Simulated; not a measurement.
**TlF: excitons and shallow donors from band masses and screening**

All numbers below come from DFT PBE+D3(BJ), scalar-relativistic, plane waves, PAW.

Settings: cutoff 420 eV, Γ-centred mesh 8×8×8 on the computed 2-atom cell, Gaussian smearing of 0.02 eV; no spin polarisation.

Relaxed cell: Fm-3m, a = 5.724 Å, b = 5.724 Å, c = 5.724 Å, α = 90.00°, β = 90.00°, γ = 90.00°, 2 atoms in the primitive cell. Whether it is the stable form of this composition wasn't checked.

The calculation gives a Kohn–Sham gap of 2.31 eV, an electron mass of 0.318 mₑ and a hole mass of 0.588 mₑ (harmonic means over x, y, z and over the bands degenerate at each edge), and ε∞ = 4.58 (independent particles, mean of the diagonal).

Estimate the binding energy and radius of a Wannier–Mott exciton and of a shallow donor, and say whether the hydrogenic model can hold.

The reduced mass is μ = mₙmₕ/(mₙ + mₕ) = 0.207 mₑ, with mₙ and mₕ the band masses. With E_b = 13.606 eV × μ/ε² and a = 0.529 Å × ε/μ (μ in mₑ) the exciton has E_b = 134 meV and a = 11.7 Å. For a donor μ is the electron mass: 206 meV and 7.6 Å. The radius isn't large against the shortest lattice vector (4.05 Å), so the continuum picture is doubtful and the numbers are only a scale. In a polar crystal the ions screen too, so a state bound more weakly than an optical phonon feels the larger static constant, which lowers the energy and widens the orbit. The other way, the small Kohn–Sham gap and the missing local fields make ε∞ too large and the masses tend to be too light, which underbinds.

Spin-orbit coupling is left out, which matters for the bands of heavy elements. An atom lies near a switch of its D3 coefficient C6 between reference coordination numbers, so the dispersion energy changes steeply there and can make or shift the minimum.

Cost: 4 runs of about 1.1 core-minutes in all, on Arm Neoverse V2 (shared hosts).